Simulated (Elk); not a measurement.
**Response of BeSe to small distortions**

```yaml
crystal:
  lattice:
    - [0.00000, 2.58397, 2.58397]
    - [2.58397, 0.00000, 2.58397]
    - [2.58397, 2.58397, 0.00000]
  atoms:
    - { symbol: Be, position: [0.00000, 0.00000, 0.00000] }
    - { symbol: Se, position: [0.75000, 0.75000, 0.75000] }
```

Atom numbers follow the list: Be1, Se2.

The cell is the one relaxed in the Materials Project (mp-1541), not relaxed further here; entries there can be hypothetical.

Computed with DFT, PBE, all-electron APW+lo, Dirac cores, scalar-relativistic bands in Elk 11.2.3 with local patches.

The runs use a Γ-centred 9×9×9 k mesh, Fermi–Dirac smearing of 0.0272 eV, R·Kmax = 8 on the mean sphere radius, lmax = 10, no spin polarisation; no run of a second program bears this one out, and levels, gaps and moments can depend on Elk's basis and start.

Semilocal functionals give too small gaps.

x, y and z are the Cartesian axes of the cell as listed; fractional coordinates follow a strain, and an engineering shear is twice the off-diagonal strain component.

Vzz stands for the principal value of largest size of the field-gradient tensor, whatever its axis.

Problem. With this change (z strained by +1 % at fixed volume), what becomes of the field gradients and gap?

Solution. Vzz in 10²¹ V/m²: Be1 0 → -0.02 (η = 0.00), Se2 0 → 0.63 (η = 0.00); gap on the k mesh 2.74 → 2.68 eV.

Problem. With this change (atom 2 (Se) moved by (0.0400, 0.0000, 0.0000) Å), what becomes of the field gradients and gap?

Solution. Vzz in 10²¹ V/m²: Be1 0 → -0.07 (η = 0.92), Se2 0 → -0.27 (η = 0.97); gap on the k mesh 2.74 → 2.61 eV.

Run times: 3 timed runs behind this (inputs of 2 atoms) took 57 s to 6.4 min of wall time each, on one thread of Arm Neoverse N1 (where recorded). Launch command of the longest: `OMP_NUM_THREADS=1 elk`. Some hosts were shared, so the times are rough.
